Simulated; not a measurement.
(100) slab cut from the bulk of SnS₂, 15 Å of vacuum:

```yaml
crystal:
  lattice:
    - [3.65131, 0.00000, 0.00000]
    - [0.00000, 6.05892, 0.00000]
    - [0.00000, 0.00000, 26.59448]
  atoms:
    - { symbol: S, position: [0.00000, 0.75676, 0.28201] }
    - { symbol: Sn, position: [0.50000, 0.00000, 0.32165] }
    - { symbol: S, position: [0.00000, 0.24324, 0.36128] }
    - { symbol: S, position: [0.50000, 0.75676, 0.40092] }
    - { symbol: Sn, position: [0.00000, 0.00000, 0.44055] }
    - { symbol: S, position: [0.50000, 0.24324, 0.48018] }
    - { symbol: S, position: [0.00000, 0.75676, 0.51982] }
    - { symbol: Sn, position: [0.50000, 0.00000, 0.55945] }
    - { symbol: S, position: [0.00000, 0.24324, 0.59908] }
    - { symbol: S, position: [0.50000, 0.75676, 0.63872] }
    - { symbol: Sn, position: [0.00000, 0.00000, 0.67835] }
    - { symbol: S, position: [0.50000, 0.24324, 0.71799] }
```

Computed with an electronic-structure code, DFT PBEsol, scalar-relativistic, plane waves, PAW. Settings: cutoff 420 eV, Γ-centred mesh 7×5×1 on the computed 12-atom cell, Gaussian smearing of 0.05 eV; no spin polarisation. The cell repeats along c with a dipole correction in the vacuum.

This base run converges in 10 iterations with a largest force of 1.988 eV/Å.

One setting at a time is then changed, some of them on purpose to poor values; changes count from the base run, energies are extrapolated to zero smearing, γ keeps the base's bulk energy, atoms stay where they are, and risky runs are capped at 50 to 100 iterations.

**Question.** What does each change do? k mesh 2×2×1; cutoff 300 eV; field of -0.3 V/Å along c; cutoff 120 eV; cutoff 550 eV; k mesh 1×5×1; vacuum of 3 Å; no dipole correction, vacuum of 5 Å; n_extra_bands = 1.

**Answer.**
```csv
change,outcome,SCF iterations,ΔE (meV/atom),Δγ (J/m²),largest force (eV/Å),largest change of a force (eV/Å)
k mesh 2×2×1,converged,10,+207.3,+0.901,2.111,0.317
cutoff 300 eV,converged with warnings,9,+25.2,,1.982,0.022
field of -0.3 V/Å along c,converged,12,-5.5,,2.019,0.147
cutoff 120 eV,converged with warnings,13,+43013.7,,1.769,1.268
cutoff 550 eV,converged,9,-1.0,,1.989,0.002
k mesh 1×5×1,converged,11,+1337.4,+5.811,2.215,0.879
vacuum of 3 Å,converged with warnings,9,-12.6,-0.055,1.854,0.198
"no dipole correction, vacuum of 5 Å",converged,9,-0.8,-0.004,1.980,0.010
n_extra_bands = 1,converged,10,0.0,0.000,1.988,0.000
```

 In some of the runs (cutoff 120, vacuum 3) charge leaks into the vacuum, so their work functions can be off.

Cost: 10 runs of about 9.6 core-minutes in all, on Intel Xeon Processor @ 2.70GHz (shared hosts).